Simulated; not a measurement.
BaZnAsF:

```
Ba As Zn F
1.0
     4.29923    0.00000    0.00000
     0.00000    4.29923    0.00000
     0.00000    0.00000    9.62169
Ba As Zn F
2 2 2 2
Direct
  0.50000 0.00000 0.16451
  0.00000 0.50000 0.83549
  0.50000 0.00000 0.65661
  0.00000 0.50000 0.34339
  0.00000 0.00000 0.50000
  0.50000 0.50000 0.50000
  0.00000 0.00000 0.00000
  0.50000 0.50000 0.00000
```

The cell is a database's computed one.

| Property | Result |
| --- | --- |
| Program | unnamed code |
| Task | relaxation of cell and atoms |
| Functional | PBEsol |
| Potentials or basis | built-in PAW |
| Cutoff | 420 eV (not typed: the program's choice for these potentials) |
| k mesh | 6 × 6 × 3 |
| Occupations | fermi-dirac, width 0.05 eV |
| Spin | no spin polarisation |

At the start: volume 22.23 Å³/atom.

Q: How do energy, volume and symmetry change on relaxing?

A: It ends after 8 steps and the volume is 20.67 Å³/atom (-7.0 %); space group P4/nmm (No. 129, to 0.05 Å).

The path:
| step | energy change (eV) | largest force (eV/Å) | volume (Å³) |
| --- | --- | --- | --- |
| 1 | 0.0000 | 0.2895 | 177.84 |
| 2 | -0.1606 | 0.1622 | 167.65 |
| 3 | -0.1686 | 0.1100 | 164.94 |
| 4 | -0.1695 | 0.0904 | 165.77 |
| 5 | -0.1707 | 0.0019 | 165.66 |
| 6 | -0.1617 | 0.0024 | 165.66 |
| 7 | -0.1621 | 0.0003 | 165.38 |
| 8 | -0.1617 | 0.0003 | 165.38 |

Final structure:
```cif
data_structure
_symmetry_space_group_name_H-M 'P 1'
_symmetry_Int_Tables_number 1
_cell_length_a 4.1946
_cell_length_b 4.1946
_cell_length_c 9.3991
_cell_angle_alpha 90.000
_cell_angle_beta 90.000
_cell_angle_gamma 90.000
_cell_volume 165.38
loop_
_atom_site_label
_atom_site_type_symbol
_atom_site_fract_x
_atom_site_fract_y
_atom_site_fract_z
_atom_site_occupancy
Ba1 Ba 0.50000 0.00000 0.16450 1
Ba2 Ba 0.00000 0.50000 0.83550 1
As1 As 0.50000 0.00000 0.65776 1
As2 As 0.00000 0.50000 0.34224 1
Zn1 Zn 0.00000 0.00000 0.50000 1
Zn2 Zn 0.50000 0.50000 0.50000 1
F1 F 0.00000 0.00000 0.00000 1
F2 F 0.50000 0.50000 0.00000 1
```

Caveat: the plane-wave basis is chosen anew once the cell has moved, so the energies of steps on either side of that aren't comparable; the PAW data sets come from PBE, with cores solved anew for the run's functional, which leaves a small shift of forces and pressure.

The PBEsol cell relaxation behind this (8 atoms in its input) took 41 s on 4 threads of Intel Xeon Platinum 8488C (Sapphire Rapids), with a peak memory of 0.76 GiB. Launch command: `dft run input.yaml --threads 4 --pin off --max-ram 11264MiB --backend cpu --events-out ev --progress --plain --runs-dir out`. The host was shared, and the program was a development build.
